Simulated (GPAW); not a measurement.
Runs of GPAW 26.7.0 on MnS. The structure is cubic, space group Fm-3m (No. 225). The conventional cell has a = 5.209 Å, b = 5.209 Å, c = 5.209 Å, α = 90.00°, β = 90.00°, γ = 90.00°. Mn (site symmetry m-3m) has 6 S at 2.60 Å as nearest neighbours. S (site symmetry m-3m) is surrounded by 6 Mn at 2.60 Å. 

```csv
task,level,potentials or basis,cell,k mesh,smearing,band path,band points,data set,optimizer,fmax,gap on the mesh (eV),pressure (GPa),moment (μB)
band structure,PBE,"GPAW PAW data sets (gpaw-data 1.2.1), other valence, pw",as given,7 × 7 × 7,fermi-dirac 0.05 eV,"GXWKGLUWLK,UX",100,Mn 7,-,-,-,-3.4,4.69
single point,PBE,"GPAW PAW data sets (gpaw-data 1.2.1), pw",as given,9 × 9 × 9,gaussian 0.012 eV,-,-,-,-,-,none,-2.7,4.72
single point,PBE,"GPAW PAW data sets (gpaw-data 1.2.1), pw",as given,9 × 9 × 9,gaussian 0.022 eV,-,-,-,-,-,none,-2.9,4.71
single point,PBE,"GPAW PAW data sets (gpaw-data 1.2.1), pw",as given,9 × 9 × 9,gaussian 0.05 eV,-,-,-,-,-,none,-2.9,4.70
single point,PBE,"GPAW PAW data sets (gpaw-data 1.2.1), pw",as given,9 × 9 × 9,gaussian 0.02 eV,-,-,-,-,-,none,-2.9,4.71
band structure,PBE,"GPAW PAW data sets (gpaw-data 1.2.1), pw",as given,7 × 7 × 7,fermi-dirac 0.05 eV,"GXWKGLUWLK,UX",60,-,-,-,-,(a),4.67
single point,PBE,"GPAW PAW data sets (gpaw-data 1.2.1), pw",as given,9 × 9 × 9,gaussian 0.027 eV,-,-,-,-,-,none,-2.9,4.70
single point,PBE,"GPAW PAW data sets (gpaw-data 1.2.1), pw",as given,9 × 9 × 9,gaussian 0.021 eV,-,-,-,-,-,none,-2.9,4.71
single point,PBE,"GPAW PAW data sets (gpaw-data 1.2.1), pw",as given,9 × 9 × 9,gaussian 0.023 eV,-,-,-,-,-,none,-2.9,4.70
single point,PBE,"GPAW PAW data sets (gpaw-data 1.2.1), pw",as given,9 × 9 × 9,gaussian 0.028 eV,-,-,-,-,-,none,-2.9,4.70
relaxation of cell and atoms,LDA,"the program's PAW data sets (release 1.2.1) made for this functional, pw",relaxed,9 × 9 × 9,fermi-dirac 0.05 eV,-,-,-,BFGS,0.02 eV/Å,none,0.0,3.60
band structure,C09-vdW,"GPAW PAW data sets (gpaw-data 1.2.1), pw",as given,7 × 7 × 7,fermi-dirac 0.05 eV,"GXWKGLUWLK,UX",100,-,-,-,-,-,(b)
```

Alike in all rows: spin collinear, ferromagnetic start; cutoff (eV) 600.

Problem. Fill in the values left out.

Solution. (a) -3.3; (b) 4.63.

Caveats: a cell with one magnetic atom can't hold antiferromagnetic order, which such compounds often take; semilocal functionals often make such compounds metallic where correlation or magnetic order opens a gap, which also shifts bond lengths; each step starts from the last one's moments, so a moment once lost doesn't come back (some runs); the real-space grid changes only in steps as the cell moves (some runs); the PAW data sets were made with another functional, which shifts forces and pressure a little (some runs).

A k mesh can miss the band edges.

A gap of «none» marks a metal or a gap under the smearing width.

Not every run made on this cell is shown here.

Wall time of the runs with 2 atoms in the input: PBE single point (8 runs), 42 to 48 s each; C09-vdW band structure, 67 s; PBE band structure (2 runs), 93 s to 1.7 min each; LDA cell relaxation, 3.1 min. They ran on one thread of various Arm Neoverse and Intel Xeon processors. The times give a sense of scale, and aren't a controlled comparison. The hosts were shared with other jobs, which can slow a run.
